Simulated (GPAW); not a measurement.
Runs of GPAW 26.7.0 on SrFeO3. It takes space group Pm-3m (No. 221, cubic). Conventional cell: a = 3.829 Å, b = 3.829 Å, c = 3.829 Å, α = 90.00°, β = 90.00°, γ = 90.00°. Around Sr (site symmetry m-3m) lie 12 O at 2.71 Å. Fe (site symmetry m-3m) is surrounded by 6 O at 1.91 Å. Around O (site symmetry 4/mmm) lie 2 Fe at 1.91 Å. The cell is a database's computed one.

```tsv
task	level	potentials or basis	U	ranks	band path	band points	pressure (GPa)	moment (μB)
band structure	PBEsol+U	PAW data sets generated in the run's folder for this functional, pw	Fe d U = 4 eV	-	GXMGRX,MR	60	3.7	4.08
band structure	PBEsol+U	PAW data sets generated in the run's folder for this functional, pw	Fe d U = 2 eV	-	GXMGRX,MR	60	1.3	4.01
band structure	PBEsol+U	PAW data sets generated in the run's folder for this functional, pw	Fe d U = 1 eV	-	GXMGRX,MR	60	-0.6	3.83
band structure	PBEsol+U	PAW data sets generated in the run's folder for this functional, pw	Fe d U = 6 eV	-	GXMGRX,MR	60	6.6	4.16
band structure	PBEsol+U	PAW data sets generated in the run's folder for this functional, pw	Fe d U = 8 eV	-	GXMGRX,MR	60	(a)	4.25
band structure	PBEsol+U	PAW data sets generated in the run's folder for this functional, pw	Fe d U = 3 eV	-	GXMGRX,MR	60	(b)	4.07
band structure	PBEsol	PAW data sets generated in the run's folder for this functional, pw	-	-	GXMGRX,MR	60	(c)	3.36
```

Alike in all rows: spin collinear, ferromagnetic start; cell as given; k mesh 6 × 6 × 6; cutoff (eV) 800; smearing fermi-dirac 0.05 eV.

**Question.** Fill in the values left out.

**Answer.** (a) 10.1; (b) 2.5; (c) -3.6.

Caveats: a cell with one magnetic atom can't hold antiferromagnetic order, which such compounds often take.

Wall times with 5 atoms in the input: PBEsol band structure, 6 min; PBEsol+U band structure (6 runs), 5.6 to 6.3 min each. They ran on one thread of Intel Xeon at 2.5 GHz (Skylake/Cascade Lake). The times give a sense of scale, and aren't a controlled comparison. The hosts were shared with other jobs.
